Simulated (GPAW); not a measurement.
# Zn2SeS (P-4m2) in GPAW: a series of runs, part 2 of 2

GPAW 26.7.0.

### Step 3. Relaxation of cell and atoms, PBEsol+D3(BJ)+ATM

Input file run.py:

```python
from ase import Atoms
from ase.calculators.mixing import SumCalculator
from ase.filters import FrechetCellFilter
from ase.io import write
from ase.optimize import BFGS
from dftd3.ase import DFTD3
from gpaw import GPAW, PW, setup_paths

setup_paths.insert(0, '.')

atoms = Atoms(['Se', 'Zn', 'Zn', 'S'],
              cell=[[3.90928706, 0.0, 0.0],
                    [0.0, 3.90928706, 0.0],
                    [0.0, 0.0, 5.52211514]],
              scaled_positions=[[0.0, 0.0, 0.5],
                                [0.0, 0.5, 0.23693637],
                                [0.5, 0.0, 0.76306363],
                                [0.5, 0.5, 0.0]],
              pbc=True)

calc = GPAW(mode=PW(600),
            xc='PBEsol',
            kpts={'size': (5, 5, 4), 'gamma': True},
            occupations={'name': 'fermi-dirac', 'width': 0.05},
            nbands=31,
            convergence={'density': 1e-05, 'forces': 0.0001},
            maxiter=150,
            txt='gpaw.txt')
atoms.calc = SumCalculator([calc, DFTD3(damping='d3bj', params_tweaks=dict(method='pbesol', atm=True))])
opt = BFGS(FrechetCellFilter(atoms), trajectory='relax.traj', logfile='-')
done = opt.run(fmax=0.02, steps=60)
calc.write('gs.gpw')
write('result.traj', atoms)
print('Converged:', done)
print('Cell:', atoms.cell.cellpar().round(4))
print('Volume:', round(atoms.get_volume(), 4))
print(atoms.get_scaled_positions().round(5))
```

Potentials or basis: PAW data sets generated in the run's folder for this functional, pw.

Launch:

```bash
gpaw-setup -f PBEsol S Se Zn
OMP_NUM_THREADS=1 python run.py
```

gpaw.txt:

```text
__  _  _
 | _ |_)|_||  |
 |__||  | ||/\| - 26.7.0

Input parameters:
  mode=PW(ecut=600.0),
  convergence={'density': 1e-05, 'forces': 0.0001},
  kpts=MonkhorstPack(size=(5, 5, 4), gamma=True),
  maxiter=150,
  nbands=31,
  occupations=Occupations(name='fermi-dirac', width=0.05),
  xc=XC(name='PBEsol')

Diagonalizing LCAO Hamiltonian
Converting LCAO to pw mode
   .---------.
  /|         |
 * |         |
 | |         |
 | |  Zn     |
 | |         |
 Sen         |
 | .---------.
 |/    S    /
 *---------*

Atoms  # Å, Bohr magnetons
|   | symbol |        x |        y |        z |    initial magnetic moments |
|---|--------|----------|----------|----------|-----------------------------|
| 0 |     Se | 0.000000 | 0.000000 | 2.761058 | ( 0.0000,  0.0000,  0.0000) |
| 1 |     Zn | 0.000000 | 1.954644 | 1.308390 | ( 0.0000,  0.0000,  0.0000) |
| 2 |     Zn | 1.954644 | 0.000000 | 4.213725 | ( 0.0000,  0.0000,  0.0000) |
| 3 |      S | 1.954644 | 1.954644 | 0.000000 | ( 0.0000,  0.0000,  0.0000) |

Unit cell  # Å
| periodic |        x |        y |        z |  lengths |    angles |
|----------|----------|----------|----------|----------|-----------|
|      yes | 3.909287 | 0.000000 | 0.000000 | 3.909287 | 90.000000 |
|      yes | 0.000000 | 3.909287 | 0.000000 | 3.909287 | 90.000000 |
|      yes | 0.000000 | 0.000000 | 5.522115 | 5.522115 | 90.000000 |

Number of symmetries: 8
[... 534 lines left out ...]
|      yes | -0.000000 |  3.853064 |  0.000000 | 3.853064 | 90.000000 |
|      yes | -0.000000 | -0.000000 |  5.440334 | 5.440334 | 90.000000 |
[... 227 lines left out ...]
Gap: 1.661 eV
Transition (v -> c):
  (s=0, k=0, n=17, [0.00, 0.00, 0.00]) -> (s=0, k=0, n=18, [0.00, 0.00, 0.00])
No difference between direct/indirect transitions

Stress tensor  # eV/Ang^3
|         x |         y |         z |
|-----------|-----------|-----------|
| -0.012903 |  0.000000 |  0.000000 |
|  0.000000 | -0.012903 | -0.000000 |
|  0.000000 | -0.000000 | -0.012408 |

Forces  # eV/Ang
|        x |        y |        z |
|----------|----------|----------|
|  0.00000 |  0.00000 |  0.00000 |  # Se   0
|  0.00000 |  0.00000 | -0.02115 |  # Zn   1
| -0.00000 | -0.00000 |  0.02115 |  # Zn   2
|  0.00000 | -0.00000 |  0.00000 |  # S    3

Interpolating wave functions to new cell
[... 5 lines left out ...]
              S

Atoms  # Å, Bohr magnetons
|   | symbol |         x |         y |        z |    initial magnetic moments |
|---|--------|-----------|-----------|----------|-----------------------------|
| 0 |     Se | -0.000000 | -0.000000 | 2.722061 | ( 0.0000,  0.0000,  0.0000) |
| 1 |     Zn |  0.000000 |  1.927903 | 1.289252 | ( 0.0000,  0.0000,  0.0000) |
| 2 |     Zn |  1.927903 | -0.000000 | 4.154871 | ( 0.0000,  0.0000,  0.0000) |
| 3 |      S |  1.927903 |  1.927903 | 0.000000 | ( 0.0000,  0.0000,  0.0000) |

Unit cell  # Å
| periodic |         x |         y |         z |  lengths |    angles |
|----------|-----------|-----------|-----------|----------|-----------|
|      yes |  3.855806 |  0.000000 | -0.000000 | 3.855806 | 90.000000 |
|      yes | -0.000000 |  3.855806 |  0.000000 | 3.855806 | 90.000000 |
|      yes | -0.000000 | -0.000000 |  5.444123 | 5.444123 | 90.000000 |
[... 225 lines left out ...]
Gap: 1.652 eV
Transition (v -> c):
  (s=0, k=0, n=17, [0.00, 0.00, 0.00]) -> (s=0, k=0, n=18, [0.00, 0.00, 0.00])
No difference between direct/indirect transitions

Stress tensor  # eV/Ang^3
|         x |         y |         z |
|-----------|-----------|-----------|
| -0.011834 |  0.000000 | -0.000000 |
|  0.000000 | -0.011834 | -0.000000 |
| -0.000000 | -0.000000 | -0.011344 |

Forces  # eV/Ang
|       x |        y |        z |
|---------|----------|----------|
| 0.00000 |  0.00000 |  0.00000 |  # Se   0
| 0.00000 |  0.00000 | -0.01713 |  # Zn   1
| 0.00000 | -0.00000 |  0.01713 |  # Zn   2
| 0.00000 |  0.00000 |  0.00000 |  # S    3

# Writing to gs.gpw (mode='')
```

It took 97 s on 1 thread of Intel Xeon Platinum 8488C (Sapphire Rapids), shared host; peak memory 0.27 GiB.

What came out:

| Quantity | Value |
| --- | --- |
| Free energy | -15.5011 eV |
| Relaxed volume | 20.23 Å³/atom |
| Relaxed cell | a = 3.856 Å, b = 3.856 Å, c = 5.444 Å, α = 90.00°, β = 90.00°, γ = 90.00° |
| Space group after relaxing (to 0.05 Å) | P-4m2 (No. 115) |
| Energy gained by relaxing | 8.0 meV/atom |
| Ionic steps | 4 |
| Pressure after relaxing | 0.0 GPa |
| Largest force after relaxing | 0.017 eV/Å |
| Band gap on the k mesh | 1.65 eV, direct |
| Dispersion energy per atom | -0.263 eV |

Forces in eV/Å, atoms in the order of the input:
```
Se   0.000  0.000  0.000
Zn   0.000  0.000 -0.017
Zn   0.000  0.000  0.017
S    0.000  0.000  0.000
```

Step by step:
```tsv
step	energy change (eV)	largest force (eV/Å)	pressure (GPa)	volume (Å³)
1	0.0000	0.0006	-2.93	84.39
2	-0.0060	0.0026	-2.66	84.04
3	-0.0320	0.0210	0.16	80.77
4	-0.0321	0.0170	-0.01	80.94
```

Final structure:
```
Se Zn S
1.0
     3.85581    0.00000    0.00000
     0.00000    3.85581    0.00000
     0.00000    0.00000    5.44412
Se Zn S
1 2 1
Direct
  0.00000 0.00000 0.50000
  0.00000 0.50000 0.23682
  0.50000 0.00000 0.76318
  0.50000 0.50000 0.00000
```

Caveat: the real-space grid changes only in steps as the cell moves. Expect the measured gap to be larger: semilocal functionals such as PBEsol lack the derivative discontinuity.

### Step 4. Relaxation of cell and atoms, PBEsol+D4

run.py, as its differences from that of step 3:

```diff
@@ -5,3 +5,3 @@
 from ase.optimize import BFGS
-from dftd3.ase import DFTD3
+from dftd4.ase import DFTD4
 from gpaw import GPAW, PW, setup_paths
@@ -28,3 +28,3 @@
             txt='gpaw.txt')
-atoms.calc = SumCalculator([calc, DFTD3(damping='d3bj', params_tweaks=dict(method='pbesol', atm=True))])
+atoms.calc = SumCalculator([calc, DFTD4(method='pbesol')])
 opt = BFGS(FrechetCellFilter(atoms), trajectory='relax.traj', logfile='-')
```

Launch:

```bash
gpaw-setup -f PBEsol S Se Zn
OMP_NUM_THREADS=1 python run.py
```

Run time: 73 s. Hardware: 1 thread of Intel Xeon Platinum 8488C (Sapphire Rapids), shared host; peak memory 0.24 GiB.

Results (log left out):

| Quantity | Value |
| --- | --- |
| Free energy | -15.2000 eV |
| Relaxed volume | 20.33 Å³/atom |
| Relaxed cell | a = 3.862 Å, b = 3.862 Å, c = 5.453 Å, α = 90.00°, β = 90.00°, γ = 90.00° |
| Space group after relaxing (to 0.05 Å) | P-4m2 (No. 115) |
| Energy gained by relaxing | 5.7 meV/atom |
| Ionic steps | 3 |
| Pressure after relaxing | 0.1 GPa |
| Largest force after relaxing | 0.017 eV/Å |
| Band gap on the k mesh | 1.63 eV, direct |
| Dispersion energy per atom | -0.187 eV |

Forces in eV/Å, atoms in the order of the input:
```
Se   0.000  0.000  0.000
Zn   0.000  0.000 -0.017
Zn   0.000  0.000  0.017
S    0.000  0.000  0.000
```

Stress tensor (GPa, compression positive):
```
0.14 0.00 0.00
0.00 0.14 0.00
0.00 0.00 0.06
```

Step by step:
| step | energy change (eV) | largest force (eV/Å) | pressure (GPa) | volume (Å³) |
| --- | --- | --- | --- | --- |
| 1 | 0.0000 | 0.0028 | -2.48 | 84.39 |
| 2 | -0.0043 | 0.0042 | -2.26 | 84.10 |
| 3 | -0.0230 | 0.0166 | 0.11 | 81.32 |

Final structure:
```
CELL_PARAMETERS angstrom
3.86174 0.00000 0.00000
0.00000 3.86174 0.00000
0.00000 0.00000 5.45268
ATOMIC_POSITIONS crystal
Se 0.00000 0.00000 0.50000
Zn 0.00000 0.50000 0.23681
Zn 0.50000 0.00000 0.76319
S 0.50000 0.50000 0.00000
```

Levels at points of the mesh, in eV from the valence-band top:
| k point | band 14 | band 15 | band 16 | band 17 | band 18 | band 19 | band 20 | band 21 | band 22 | band 23 |
| --- | --- | --- | --- | --- | --- | --- | --- | --- | --- | --- |
| (0.00, 0.00, 0.00) | -2.48 | -2.48 | -0.06 | 0.00 | 0.00 | 1.63 | 2.93 | 3.56 | 5.94 | 5.94 |
| (0.00, 0.00, 0.50) | -2.85 | -1.75 | -1.75 | -1.05 | -1.05 | 3.85 | 3.86 | 4.30 | 4.48 | 8.22 |

Caveat: the real-space grid changes only in steps as the cell moves.

### Step 5. Overview

```tsv
level	gap on the mesh (eV)	pressure (GPa)	relaxed volume (Å³/atom)	largest force (eV/Å)
PBEsol+D3(BJ)	1.67	0.0	20.14	0.02
PBEsol+D3(BJ)+ATM	1.65	0.0	20.23	0.02
PBEsol+D4	1.63	0.1	20.33	0.02
```

Alike in all rows: task relaxation of cell and atoms; potentials or basis PAW data sets generated in the run's folder for this functional, pw; no spin polarisation; cell relaxed; k mesh 5 × 5 × 4; cutoff (eV) 600; smearing fermi-dirac 0.05 eV.

Caveats: the real-space grid changes only in steps as the cell moves.

Absolute energies hang on the potentials; compare differences alone.
